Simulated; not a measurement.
Predict the output of the script below (unnamed code through its Python package).

Contents of `zrmo2.xyz`:
```text
6
Lattice="0.0 3.79 3.79 3.79 0.0 3.79 3.79 3.79 0.0" Properties=species:S:1:pos:R:3 pbc="T T T"
Zr    0.00000000    0.00000000    0.00000000
Zr    1.89500000    1.89500000    1.89500000
Mo    4.73750000    4.73750000    4.73750000
Mo    4.73750000    2.84250000    2.84250000
Mo    2.84250000    2.84250000    4.73750000
Mo    2.84250000    4.73750000    2.84250000
```

`zrmo2.py`:
```python
from pathlib import Path

import dft as az
import numpy as np


def main() -> None:
    xtal = az.Crystal.from_extxyz("zrmo2.xyz")

    path = [
        ("K", (0.375, 0.375, 0.75)),
        ("G", (0.0, 0.0, 0.0)),
        ("L", (0.5, 0.5, 0.5)),
        ("W", (0.5, 0.25, 0.75)),
        ("X", (0.5, 0.0, 0.5)),
    ]
    model = (
        xtal.calculation()
        .pseudopotentials("paw")
        .occupations("Fermi-Dirac", width=0.1)
        .kpoints(mesh=(6, 6, 6), center="gamma")
        .functional("PBEsol")
        .band_structure([point for _, point in path], intervals=10)
        .scf(extra_bands=8)
    )
    def show(event):
        row = event["data"]
        if event["event"] == "scf_iter" and row.get("harris_foulkes_ev") is not None:
            print(f"  iteration {row['iter']:3d}  Harris-Foulkes {row['harris_foulkes_ev']:.5f} eV  residual {row['dr2_ev']:.2e}")


    result = model.session().plan().execute(on_event=show)
    report = result.report

    for key in ("converged", "n_iterations", "n_electrons", "n_kpoints", "n_pw", "n_symmetry_ops", "free_energy_ev", "fermi_energy_ev"):
        print(f"{key:18s} {report[key]}")

    lines = ["| quantity | value |", "|---|---|"]
    lines.append(f"| free energy per atom | {report['free_energy_ev'] / len(result.lattice.sites):.4f} eV |")
    lines.append(f"| Fermi level | {report['fermi_energy_ev']:.3f} eV |")
    lines.append(f"| volume per atom | {report['setup']['cell_volume_ang3'] / len(result.lattice.sites):.3f} A^3 |")
    lines.append(f"| valence electrons | {report['n_electrons']:g} |")
    Path("summary.md").write_text("\n".join(lines) + "\n")

    bands = result.band_structure()
    fermi = bands.fermi_energy_ev
    print(f"zero of the bands: {fermi:.3f} eV, the Fermi level found on the SCF mesh")
    for spin, channel in enumerate(bands.channels):
        levels = channel.eigenvalues_ev - fermi
        crossing = [b for b in range(levels.shape[1]) if levels[:, b].min() < 0 < levels[:, b].max()]
        print(f"channel {spin}: bands that cross the Fermi level on this path:", [b + 1 for b in crossing] or "none")
        shown = crossing or sorted(np.argsort(np.abs(levels).min(axis=0))[:2])
        for k, row in zip(bands.kpoints_frac, levels[:, shown]):
            print(f"{k[0]:7.3f} {k[1]:7.3f} {k[2]:7.3f}  ", " ".join(f"{e:8.3f}" for e in row))


if __name__ == "__main__":
    main()
```

```console
$ python zrmo2.py
DeckWarning: basis.ecutwfc = 420 eV, auto-derived from the records' recommended cutoffs: set by Zr (normal level)
  iteration   1  Harris-Foulkes -27847.97576 eV  residual 3.05e-02
  iteration   2  Harris-Foulkes -27847.96924 eV  residual 1.11e-02
  iteration   3  Harris-Foulkes -27847.96561 eV  residual 9.37e-05
  iteration   4  Harris-Foulkes -27847.96560 eV  residual 7.96e-06
  iteration   5  Harris-Foulkes -27847.96560 eV  residual 2.06e-07
  iteration   6  Harris-Foulkes -27847.96560 eV  residual 1.05e-08
converged          True
n_iterations       6
n_electrons        80.0
n_kpoints          16
n_pw               2109
n_symmetry_ops     48
free_energy_ev     -27847.965601859374
fermi_energy_ev    17.5552719563552
zero of the bands: 17.555 eV, the Fermi level found on the SCF mesh
channel 0: bands that cross the Fermi level on this path: [37, 38, 39, 40, 41, 42]
  0.375   0.375   0.750     -1.429   -1.229   -0.811   -0.494   -0.327    0.306
  0.338   0.338   0.675     -1.544   -1.026   -0.806   -0.438   -0.146    0.575
  0.300   0.300   0.600     -1.553   -0.881   -0.793   -0.387    0.090    0.485
  0.263   0.263   0.525     -1.089   -0.977   -0.543   -0.343    0.362    0.457
  0.225   0.225   0.450     -0.927   -0.621   -0.333   -0.206    0.502    0.647
  0.188   0.188   0.375     -0.715   -0.365   -0.342    0.263    0.602    0.916
  0.150   0.150   0.300     -0.417   -0.389   -0.150    0.596    0.712    0.930
  0.113   0.113   0.225     -0.168   -0.093    0.022    0.725    0.787    0.880
  0.075   0.075   0.150      0.091    0.147    0.185    0.773    0.809    0.838
  0.037   0.037   0.075      0.285    0.306    0.312    0.788    0.797    0.805
  0.000   0.000   0.000      0.362    0.362    0.362    0.788    0.788    0.788
  0.050   0.050   0.050      0.309    0.326    0.326    0.791    0.797    0.797
  0.100   0.100   0.100      0.161    0.230    0.230    0.797    0.815    0.815
  0.150   0.150   0.150     -0.063    0.094    0.094    0.805    0.835    0.835
  0.200   0.200   0.200     -0.341   -0.068   -0.068    0.803    0.856    0.856
  0.250   0.250   0.250     -0.648   -0.242   -0.242    0.731    0.881    0.881
  0.300   0.300   0.300     -0.763   -0.420   -0.420    0.473    0.918    0.918
  0.350   0.350   0.350     -0.897   -0.595   -0.595    0.078    0.979    0.979
  0.400   0.400   0.400     -1.049   -0.755   -0.755   -0.332    1.080    1.080
  0.450   0.450   0.450     -1.200   -0.876   -0.876   -0.672    1.225    1.225
  0.500   0.500   0.500     -1.289   -0.923   -0.923   -0.822    1.358    1.358
  0.500   0.475   0.525     -1.243   -0.930   -0.928   -0.845    1.220    1.236
  0.500   0.450   0.550     -1.154   -0.955   -0.950   -0.892    1.030    1.055
  0.500   0.425   0.575     -1.055   -1.024   -0.984   -0.904    0.788    0.881
  0.500   0.400   0.600     -1.093   -1.030   -0.948   -0.889    0.540    0.722
  0.500   0.375   0.625     -1.161   -1.072   -0.857   -0.841    0.291    0.578
  0.500   0.350   0.650     -1.243   -1.088   -0.822   -0.734    0.042    0.445
  0.500   0.325   0.675     -1.260   -1.053   -0.793   -0.627   -0.202    0.305
  0.500   0.300   0.700     -1.191   -0.972   -0.785   -0.518   -0.435    0.136
  0.500   0.275   0.725     -1.079   -0.872   -0.819   -0.639   -0.394   -0.056
  0.500   0.250   0.750     -0.933   -0.933   -0.773   -0.773   -0.240   -0.240
  0.500   0.225   0.725     -0.949   -0.949   -0.775   -0.775   -0.235   -0.235
  0.500   0.200   0.700     -0.989   -0.989   -0.781   -0.781   -0.224   -0.224
  0.500   0.175   0.675     -1.042   -1.042   -0.791   -0.791   -0.220   -0.220
  0.500   0.150   0.650     -1.096   -1.096   -0.804   -0.804   -0.233   -0.233
  0.500   0.125   0.625     -1.143   -1.143   -0.820   -0.820   -0.267   -0.267
  0.500   0.100   0.600     -1.177   -1.177   -0.840   -0.840   -0.320   -0.320
  0.500   0.075   0.575     -1.198   -1.198   -0.867   -0.867   -0.384   -0.384
  0.500   0.050   0.550     -1.207   -1.207   -0.906   -0.906   -0.446   -0.446
  0.500   0.025   0.525     -1.201   -1.201   -0.958   -0.958   -0.490   -0.490
  0.500   0.000   0.500     -1.185   -1.185   -0.991   -0.991   -0.506   -0.506
```
(Warnings from the package without file and line.)

It writes `summary.md`:
```text
| quantity | value |
|---|---|
| free energy per atom | -4641.3276 eV |
| Fermi level | 17.555 eV |
| volume per atom | 18.147 A^3 |
| valence electrons | 80 |
```

Absolute energies stand on the zero of these potentials, so only differences at equal settings mean something. The computed bands are complete only to about 1.7 eV above the Fermi level. For a metal this k-point mesh is coarse: on a finer one energies can move by several to tens of meV an atom and pressures by half a GPa or more, differences at one mesh by less. The zero of the levels is a convention of the potentials, so an absolute Fermi energy is no work function. The structure is a deposited one; some such entries were measured under pressure or heat, so a shift against it needn't be the functional's error alone. Levels are Kohn-Sham eigenvalues on this mesh, without spin-orbit coupling. Wall time of the script: 9.4 s on 1 thread of Arm Neoverse V1, on a shared host, peak memory 0.44 GiB.

(Lines on the test bed's own set-up are left out of the output.)
